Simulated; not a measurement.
**Tuning gaps by epitaxial strain**

Plane-wave DFT, r2SCAN, scalar-relativistic PAW potentials, cutoff 500 eV, no spin-orbit coupling; no spin polarisation. Equal strain along a and b of the conventional cell, c and the atoms relaxed; gaps sought over the whole zone.

```csv
crystal,strain: gap (eV)
GaN (P6_3mc),-6.0 %: 2.315; -4.0 %: 2.417; -2.0 %: 2.423; +0.0 %: 2.351; +2.0 %: 2.099; +4.0 %: 1.815; +6.0 %: 1.546
ZnO (P6_3mc),-6.0 %: 1.122; -4.0 %: 1.172; -2.0 %: 1.211; +0.0 %: 1.238; +2.0 %: 1.252; +4.0 %: 1.260; +6.0 %: 1.283
HgTe (P3_121),-3.0 %: 0.718; -2.0 %: 0.816; -1.0 %: 0.889; +0.0 %: 0.960; +1.0 %: 1.045; +2.0 %: 1.131; +3.0 %: 1.215
AlN (P6_3mc),-4.5 %: 5.313; -3.0 %: 5.296; -1.5 %: 5.201; +0.0 %: 4.880; +1.5 %: 4.560; +3.0 %: 4.248; +4.5 %: 3.950
ZnS (P6_3mc),-3.0 %: 2.746; -2.0 %: 2.778; -1.0 %: 2.787; +0.0 %: 2.777; +1.0 %: 2.753; +2.0 %: 2.657; +3.0 %: 2.555
```

Q: What are the slopes on either side of zero strain, and why can they differ?

A: GaN (P6_3mc) -36 and -126; ZnO (P6_3mc) +14 and +7; HgTe (P3_121) +71 and +85; AlN (P6_3mc) -214 and -213; ZnS (P6_3mc) -10 and -24 meV per % (over the first step on the compressive side, then on the tensile side; a positive slope means the gap grows as the plane is stretched). The slope drops from the first side to the second in GaN (P6_3mc). The gap is the smallest distance between any valence top and conduction valley, so its slope drops where another pair takes over. In GaN (P6_3mc) the strain keeps the symmetry, so nothing splits at zero; most likely two bands or valleys cross within a step of it. Relaxations kept the strained cell's symmetry, so distortions at large strain weren't sought, and coherent films seldom hold more than 2 to 3 %. The slope of one pair of band edges is as a rule more reliable than the Kohn–Sham gap, while the strain at which pairs cross shifts with the functional.

Spin-orbit coupling, left out, matters for the members with heavy elements.

Cost: about 41 core-minutes for the runs cited, on AMD EPYC 7R43 (Zen 3), Intel Xeon Platinum 8259CL (Skylake/Cascade Lake), AMD EPYC 9R45 (Zen 5) and other processors (shared hosts).